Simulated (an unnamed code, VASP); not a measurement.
# Ti2O: VASP beside the unnamed code

Contents of POSCAR:

```
Ti2O
1.0
    2.9194000000      0.0000000000      0.0000000000
   -1.4597000000      2.5282745638      0.0000000000
    0.0000000000      0.0000000000      4.7130000000
Ti O
2 1
Direct
    0.3333333333      0.6666666667      0.7212600000
    0.6666666667      0.3333333333      0.2787400000
    0.0000000000      0.0000000000      0.0000000000
```

INCAR.step1

```
SYSTEM = Ti2O
ALGO = Normal ; EDIFF = 1E-5
ENCUT = 520 ; GGA = PE
ISIF = 2 ; ISMEAR = -1
LASPH = .True. ; LREAL = .False.
LWAVE = .True. ; NBANDS = 22
NELM = 60 ; PREC = Accurate
SIGMA = 0.05
```

INCAR.step2

```
SYSTEM = Ti2O
AEXX = 0.1 ; ALGO = Normal
EDIFF = 1E-6 ; ENCUT = 520
GGA = PE ; HFSCREEN = 0.2
ISIF = 2 ; ISMEAR = -1
ISTART = 1 ; LASPH = .True.
LCHARG = .False. ; LHFCALC = .True.
LREAL = .False. ; LWAVE = .False.
NBANDS = 22 ; NELM = 60
PREC = Accurate ; PRECFOCK = Fast
SIGMA = 0.05
```

File KPOINTS:

```
k-points
0
Gamma
  5 5 3
  0 0 0
```

File input.yaml:

```yaml
crystal:
  lattice:
    - [2.9194, 0.0, 0.0]
    - [-1.4597, 2.5282745638, 0.0]
    - [0.0, 0.0, 4.713]
  atoms:
    - { symbol: Ti, position: [0.3333333333, 0.6666666667, 0.72126] }
    - { symbol: Ti, position: [0.6666666667, 0.3333333333, 0.27874] }
    - { symbol: O, position: [0.0, 0.0, 0.0] }
hamiltonian:
  xc: { exchange: pbe, correlation: pbe, exx: { coeff: 0.1, omega: 0.2 } }
  pseudopotentials: { kind: paw }
kpoints:
  mp_grid: { grid: [5, 5, 3] }
scf:
  occupations: { method: fermi_dirac, width: 0.05 }
output:
  forces: true
  stress: true
  eigenvalues: true
```

Alike in both runs: task single point; functional HSE(alpha, omega); k mesh 5 × 5 × 3; occupations fermi-dirac, width 0.05 eV; no spin polarisation.

|  | VASP | unnamed code |
| --- | --- | --- |
| version | VASP 6.6.1 | unnamed code |
| potentials or method | VASP PAW PBE potentials, release 64 (Ti_sv, O) | unnamed-code PAW |
| plane-wave cutoff (eV) | 520 | 420 |
| valence electrons in the cell | 30 | 30 |

The unnamed code gave:

| Property | Result |
| --- | --- |
| gap on the k mesh at the Fermi level (eV) | none |
| pressure (GPa) | 9.6 |
| largest component of the traceless stress (GPa) | 5.43 |
| rms of the force components (eV/Å) | 0.471 |

Q: Estimate VASP's values.

A: gap on the k mesh at the Fermi level (eV): none; pressure (GPa): 9.7; largest component of the traceless stress (GPa): 5.45; rms of the force components (eV/Å): 0.445.

Atom by atom the forces differ by 0.026 eV/Å (rms over components). A gap of «none» marks a metal or a gap that the smearing closes. With one functional, cell and mesh, what is left measures potentials, basis and numerics.

Caveats: the k mesh is coarse (spacing up to 0.50 Å⁻¹), so the values aren't converged, least of all with exact exchange; the PAW data sets were made with another functional, which shifts forces and pressure a little (VASP); the pressure holds a Pulay correction of +0.3 GPa for the finite cutoff (unnamed code); the PAW data sets come from PBE, with cores solved anew for the run's functional, which leaves a small shift of forces and pressure (unnamed code); the thresholds are loose for stress (unnamed code).

How long it took:

- unnamed code: 20 s of wall time on 1 NVIDIA H100 GPU, with 2 threads of an AMD EPYC 7R13 (Zen 3).

Each time is that of a single run on a host shared with other jobs, which can slow it. A time includes anything else that the run computed. The unnamed code was a development build.
